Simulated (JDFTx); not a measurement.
TaRu:

```
CELL_PARAMETERS angstrom
3.05300 0.00000 0.00000
0.00000 3.05300 0.00000
0.00000 0.00000 3.38900
ATOMIC_POSITIONS crystal
Ta 0.50000 0.50000 0.50000
Ru 0.00000 0.00000 0.00000
```

| Property | Result |
| --- | --- |
| Program | JDFTx 1.7.0 (patched build) |
| Task | single point |
| Functional | PBE |
| Potentials or basis | PseudoDojo-SR-PBE-0.5-standard |
| Cutoff | 1143 eV |
| Density cutoff | 4572 eV |
| k mesh | 9 × 9 × 8 |
| Occupations | fermi-dirac, width 0.05 eV |
| Spin | no spin polarisation |

On this cell: pressure 3.5 GPa; largest force under 0.003 eV/Å; band gap on the k mesh none (metal or under the smearing width).

The same run follows on a disturbed copy (atoms moved at random, drawn with an rms of 0.05 Å):

```
CELL_PARAMETERS angstrom
3.05300 0.00000 0.00000
0.00000 3.05300 0.00000
0.00000 0.00000 3.38900
ATOMIC_POSITIONS crystal
Ta 0.50184 0.50885 0.48468
Ru 0.00102 0.99335 0.99641
```

Q: What does the disturbed cell give?

A: The energy (extrapolated to zero smearing) moves by +5.1 meV/atom; pressure 3.7 GPa; largest force 0.337 eV/Å; band gap on the k mesh none (metal or under the smearing width).

Forces in eV/Å, atoms in the order of the input:
```
Ta  -0.014 -0.258  0.216
Ru   0.014  0.257 -0.216
```

Stress tensor (GPa, compression positive):
```
 3.58  0.01  0.00
 0.01  3.41 -0.04
 0.00 -0.04  4.25
```

Caveats: forces may be off by hundredths of an eV/Å.

Timing: of two timed runs behind this (PBE single point; inputs of 2 atoms), the shorter needed 3.2 min of wall time and the longer 14 min, on one thread of Arm Neoverse V1. Launch command: `jdftx -c 1 -i TaRu.in -o TaRu.out`. The hosts were shared, so the times are rough.
